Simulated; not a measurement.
TlCl: what symmetry allows forces and stress to be

```
Tl Cl
1.0
     0.00000    3.18906    3.20561
     3.09898    0.00177    3.20384
     3.09898    3.18729    0.00177
Tl Cl
1 1
Cartesian
  0.0000 -0.0987 0.0079
  3.0990 3.2877 3.1977
```

Computed with DFT PBE, scalar-relativistic, plane waves, PAW.

Cutoff 420 eV; k points 8×8×8 on the computed 2-atom cell (Γ-centred); Gaussian smearing, width 0.02 eV; no spin polarisation.

This distorted cell has space group Cm, with 2 operations.

Task: Without a calculation: in which directions can each atom feel a force?

Result: A force must be left unchanged by every operation that keeps its atom in place, so it lies in the space that those operations leave fixed. Atoms that the group maps onto each other feel forces of one size.
```csv
atom,site symmetry,operations at the site,equivalent to atom,allowed force (Cartesian)
Tl1,m,2,1,"in the plane normal to (1.00, 0.00, 0.00)"
Cl2,m,2,2,"in the plane normal to (1.00, 0.00, 0.00)"
```

That leaves 4 independent force components of 6, tied by 2 conditions that the forces sum to zero, so 2 remain. A relaxation in this cell that keeps the symmetry moves the atoms in these directions alone.

Task: And the stress tensor?

Result: It must be invariant under the point group, which leaves 4 independent components: xz, xy vanish.

Task: Do the computed values obey this?

Result: Yes. Forces (eV/Å):
```
Tl1  0.000  0.177 -0.011
Cl2  0.000 -0.177  0.011
```

Stress (GPa, compression positive, xx yy zz yz xz xy): 3.33 2.58 1.67 0.01 0.00 0.00. The program imposes the same operations on density, forces and stress, so this confirms the analysis and is no independent test of the calculation.

Spin–orbit coupling is left out, which can shift energies with elements as heavy as these.

This rock-salt form isn't the usual stable structure of the compound.

The PBE single point behind this (2 atoms in its input) took 39 s on one thread (processor not recorded). The command was `dft run input.yaml --threads 1 --pin off --max-ram 1331MiB --backend cpu --events-out ev --progress --plain --runs-dir out`. The program was a development build.
